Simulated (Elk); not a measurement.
CsBr:

```
Cs Br
1.0
     4.32562    0.00000    0.00000
     0.00000    4.32562    0.00000
     0.00000    0.00000    4.32562
Cs Br
1 1
Direct
  0.00000 0.00000 0.00000
  0.50000 0.50000 0.50000
```

The cell comes from a database or a generator and needn't be the stable form of this composition.

Base run:

```yaml
Program: Elk 11.2.3 (patched build)
Functional: TB-mBJ
Potentials_or_basis: APW+lo
rgkmax: 8
k_mesh: 6 × 6 × 6
Occupations: fermi-dirac, width 0.05 eV
Spin: no spin polarisation
```

Its results: band gap on the k mesh 6.18 eV, direct.

**Question.** After a change of settings the same cell gave: band gap on the k mesh 4.03 eV, indirect (least direct gap 4.04 eV). Which change was it?
A. functional from TB-mBJ to PBE
B. functional from TB-mBJ to LDA
C. functional from TB-mBJ to PBEsol

**Answer.** B.

Caveats: spin-orbit coupling is left out, which moves the levels of the heavy elements; this is a model potential without an energy functional, so only levels have meaning (some runs).

Wall time of the runs with 2 atoms in the input: LDA band structure, 16 s; PBE band structure, 17 s; PBEsol band structure, 17 s; TB-mBJ band structure, 95 s. They ran on 2 threads of Arm Neoverse V2. This isn't a like-for-like benchmark. The hosts were shared with other jobs, which can slow a run.
